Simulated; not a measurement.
# Ge: pressure against volume scale

Results calculated with an electronic-structure code, not measured. Periodic Kohn-Sham DFT of a crystal at fixed atoms, scaled to volume_scale times the given cell; pressure positive in compression, energy less spherical unpolarised free atoms, largest_vzz the field gradient of largest size among the nuclei.

The cell before it is scaled or strained (space group P6_3/mmc, No. 194):
```
cell vectors (Å)
   3.9976     0.0000     0.0000
  -1.9988     3.4620     0.0000
   0.0000     0.0000     6.5994
atoms (fractions of the cell vectors)
Ge  0.66667  0.33333  0.06290
Ge  0.33333  0.66667  0.56290
Ge  0.66667  0.33333  0.43710
Ge  0.33333  0.66667  0.93710
```

Settings of every row: method frozen-core PAW; functional PBE; relativity scalar; k mesh 11x11x6; filling fermi-dirac; smearing width 0.05 eV; wave cutoff 420 eV; paw set soft_2.

Atom start moment: 0 on all atoms.

Limits: no gap: field gradients move with the k mesh; small gap, it may come from the mesh; the cell comes from a prototype or a list of computed structures and needn't be the stable phase.

```
row  volume scale  V (Å³/atom)  pressure (GPa)  largest V_zz (1e21 V/m^2)
  1          0.94       21.463           8.085                       0.94
  2          0.98       22.377               ?                          ?
  3             1       22.833           2.913                      0.803
  4          1.01       23.062           2.211                      0.778
  5          1.04       23.747           0.302                      0.737
```

Question: what pressure should row 2 give?

Worked fit of pressure. Take u = (V_r/V)^(2/3) − 1 with V_r = 22.947 Å³ an atom, which is twice the finite (Eulerian) strain; such expansions in the strain, on which the Birch-Murnaghan equation of state is built, carry the rest volume and the bulk modulus. The shown rows have u = 0.04558, 0.00333, -0.00333, -0.02259. Least squares give pressure = 2.5581 + 106.928 × u + 314.25 × u² GPa; a straight line predicts inner rows, each left out in turn, worse (root mean square 0.21 against 0.01 GPa). The rows lie off it by 0.000, -0.005, 0.005, -0.001 (root mean square 0.0036 GPa). The withheld row has u = 0.01691, so the fit gives 2.5581 + 106.928 × (0.01691) + 314.25 × (0.01691)² = 4.456 GPa.

The calculation gave 4.433 GPa. The fit lies 0.023 GPa (0.3 % of the column's range) above it; its largest miss of a shown row is 0.005 GPa.

The other values of row 2: largest V_zz 0.844 1e21 V/m^2.

Timing: 5 timed runs behind this (inputs of 4 atoms) needed 4.6 to 68 s of wall time each (median 6 s), on one thread of Arm Neoverse V1 or Intel Xeon 6975P-C (Granite Rapids). Launch command: `dft run input.yaml --threads 1 --pin off --max-ram 4096MiB --backend cpu --events-out ev --progress --plain --runs-dir out`. The hosts were shared with other jobs. The program was a development build.
